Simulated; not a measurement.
Structure relaxation of InPd2

The calculation used DFT PBE, scalar-relativistic, plane waves, PAW. Cutoff 420 eV, Γ-centred k mesh, Gaussian smearing, no spin polarisation in the final step.

This is the end of a relaxation of cell and atoms.

```xyz
12
Lattice="5.7277 0.0000 0.0000 0.0000 4.2552 0.0000 0.0000 0.0000 8.3864" Properties=species:S:1:pos:R:3 pbc="T T T"
In    4.7233    1.0638    5.0321
In    1.0045    3.1914    3.3543
In    1.8594    1.0638    7.5475
In    3.8683    3.1914    0.8389
Pd    5.3162    1.0638    2.2565
Pd    0.4115    3.1914    6.1299
Pd    2.4524    1.0638    1.9367
Pd    3.2754    3.1914    6.4497
Pd    3.7539    3.1914    3.5841
Pd    1.9738    1.0638    4.8023
Pd    0.8900    3.1914    0.6091
Pd    4.8377    1.0638    7.7773
```

Formation energies are uncorrected and refer to the elements' standard structures at the same level.

What space group does it have?

Pnma (No. 62). Conventional cell: a = 5.728 Å, b = 4.255 Å, c = 8.386 Å. In is coordinated by 10 Pd at 2.75–2.99 Å and 2 In at 3.37 Å; Pd on Wyckoff site c (4 atoms of the primitive cell) has 5 In at 2.78–2.94 Å and 7 Pd at 2.88–2.99 Å; around Pd on Wyckoff site c (4 atoms of the primitive cell) lie 4 In at 2.75–2.76 Å, 7 Pd at 2.91–3.03 Å, 1 In at 2.99 Å and 1 Pd at 3.49 Å.

How far does it lie from the elements in energy?

-0.51 eV/atom.

Is it a metal?

Yes, bands cross the Fermi level on the 8×10×6 mesh.

The final run used a 8×10×6 mesh on its 12-atom cell and 0.10 eV smearing. For metals, differences of a few meV/atom aren't resolved.

Cost: 2 runs of about 7.4 core-minutes in all, on Intel Xeon 6975P-C (Granite Rapids) (shared hosts).